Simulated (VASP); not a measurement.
Set up this calculation in VASP 6.6.1, as the native input.

* Task: single point
* Functional: PBE
* Potentials or basis: VASP PAW PBE potentials, release 64 (Cs_sv_GW, Br_GW)
* Cutoff: 350 eV
* k mesh: 3 × 3 × 3
* Occupations: gaussian, width 0.02 eV
* Spin: no spin polarisation
* Further INCAR settings: ALGO = Normal; EDIFF = 1e-06; NBANDS = 15

The structure of CsBr lies in POSCAR:

```
CsBr
1.0
    0.0000000000      3.6610350593      3.6610350593
    3.6610350593      0.0000000000      3.6610350593
    3.6610350593      3.6610350593      0.0000000000
Cs Br
1 1
Direct
    0.0000000000      0.0000000000      0.0000000000
    0.5000000000      0.5000000000      0.5000000000
```

The cell comes from a database or a generator and needn't be the stable form of this composition.

The input as run:

INCAR

```
SYSTEM = CsBr
PREC = Accurate ; ENCUT = 350
EDIFF = 1E-6 ; ISMEAR = 0
SIGMA = 0.02 ; LREAL = .False.
LASPH = .True. ; NELM = 100
ALGO = Normal ; ISIF = 2
LWAVE = .False. ; LCHARG = .False.
GGA = PE ; NBANDS = 15
```

KPOINTS

```
regular mesh
0
Gamma
  3 3 3
  0 0 0
```

Potentials or basis: VASP PAW PBE potentials, release 64 (Cs_sv_GW, Br_GW).

Run with:

```bash
$ cat potpaw_PBE.64/Cs_sv_GW/POTCAR potpaw_PBE.64/Br_GW/POTCAR > POTCAR
$ mpirun -np 1 vasp_std > vasp.out
```

It gave:

```yaml
Pressure: 0.2 GPa
Band_gap_on_the_k_mesh: 4.33 eV, direct
```

Caveat: the k mesh is coarse (spacing up to 0.50 Å⁻¹), so the values aren't converged; spin-orbit coupling is left out, which moves the levels of the heavy elements.

Wall time 4.6 s on 1 thread of AMD EPYC 9R45 96-Core Processor (Zen 5), on a shared host, peak memory 0.15 GiB.
